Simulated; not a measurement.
In2Au: do energies and stresses tell the same story?

Method: DFT PBE, scalar-relativistic, plane waves, PAW.

Plane waves to 420 eV, a k mesh through Γ of 12×12×12 on the computed 3-atom cell and Gaussian smearing (0.10 eV); no spin polarisation.

Relaxed cell: Fm-3m, a = 6.695 Å, b = 6.695 Å, c = 6.695 Å, α = 90.00°, β = 90.00°, γ = 90.00°, 3 atoms in the primitive cell. Whether it is the stable form of this composition wasn't checked.

Energies at zero smearing and pressures from the stress tensor, at volumes with shape and atoms relaxed:
```
V (Å³/atom) E − E(first) (meV/atom) P (GPa)
     22.004                     0.00     9.53
     22.754                   -36.74     6.31
     23.504                   -59.93     3.77
     24.254                   -72.84     1.76
     25.004                   -77.10     0.02
     25.754                   -73.74    -1.45
     26.504                   -64.06    -2.65
     27.505                   -43.47    -3.87
```

Problem. Check P = −dE/dV between neighbouring volumes, and get the bulk modulus from the pressures alone.

Solution. With 1 eV/Å³ = 160.2 GPa:
```
middle V (Å³/atom)  −ΔE/ΔV (GPa) mean P (GPa)
            22.379         7.846         7.923
            23.129         4.955         5.039
            23.879         2.757         2.762
            24.629         0.909         0.889
            25.379        -0.717        -0.717
            26.129        -2.068        -2.054
            27.005        -3.298        -3.264
```

The two differ by 0.08 GPa at most. The mean of two end pressures misses the average over a step by about ΔV² P″/12, up to 0.07 GPa here; with that taken off 0.05 GPa remains. The stress is the derivative of the free energy, not of the energy at zero smearing, and with free energies 0.02 GPa remains. Around V = 25.004 Å³/atom, the two neighbours give B = −V ΔP/ΔV = 25.004 × 3.21 / 1.500 = 53.5 GPa, against B0 = 52.5 GPa from the Birch–Murnaghan fit of the energies.

Spin–orbit coupling is left out, which can shift energies with elements as heavy as these.

Wall-clock times with 3 atoms in the input, where recorded: PBE single point (8 runs), 3.2 to 24 s each on one thread (processor not recorded); PBE cell relaxation, 9 s on 2 threads of Arm Neoverse V2. This isn't a like-for-like benchmark. Some hosts were shared, and the program was a development build.
